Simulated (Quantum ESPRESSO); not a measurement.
A run of Quantum ESPRESSO 7.5 is set up as follows.

The input pw.in:

```
&CONTROL
  calculation = 'scf'
  prefix = 'pwscf'
  outdir = './tmp'
  pseudo_dir = './pseudo'
  tprnfor = .true.
  disk_io = 'nowf'
/
&SYSTEM
  ibrav = 0
  nat = 3
  ntyp = 2
  ecutwfc = 70
  nbnd = 21
  input_dft = 'pbe0'
  occupations = 'fixed'
  nqx1 = 4
  nqx2 = 4
  nqx3 = 4
  ecutfock = 140
/
&ELECTRONS
  conv_thr = 1d-07
  electron_maxstep = 120
  mixing_beta = 0.5
  adaptive_thr = .true.
/
ATOMIC_SPECIES
Te   127.6000 Te_ONCV_PBE-1.2.upf
K     39.0983 K_ONCV_PBE-1.2.upf
CELL_PARAMETERS angstrom
   0.0000000000    4.0760000000    4.0760000000
   4.0760000000    0.0000000000    4.0760000000
   4.0760000000    4.0760000000    0.0000000000
ATOMIC_POSITIONS crystal
Te     0.0000000000    0.0000000000    0.0000000000
K      0.7500000000    0.7500000000    0.7500000000
K      0.2500000000    0.2500000000    0.2500000000
K_POINTS automatic
4 4 4 0 0 0
```

Potentials or basis: SG15 PBE 1.2.

Run with:

```sh
$ OMP_NUM_THREADS=1 mpirun -n 4 pw.x -nk 2 -in pw.in > pw.out
```

Question: What does it give for the band gap on the k mesh?

Answer: 3.68 eV, indirect (least direct gap 3.73 eV).

Caveat: spin-orbit coupling is left out, which moves the levels of the heavy elements. A k mesh can miss the band edges.

The PBE0 single point behind this (3 atoms in its input) took 12 min (wall time) on 4 MPI ranks of AMD EPYC 7R43 (Zen 3). The host was shared with other jobs, which can slow a run.
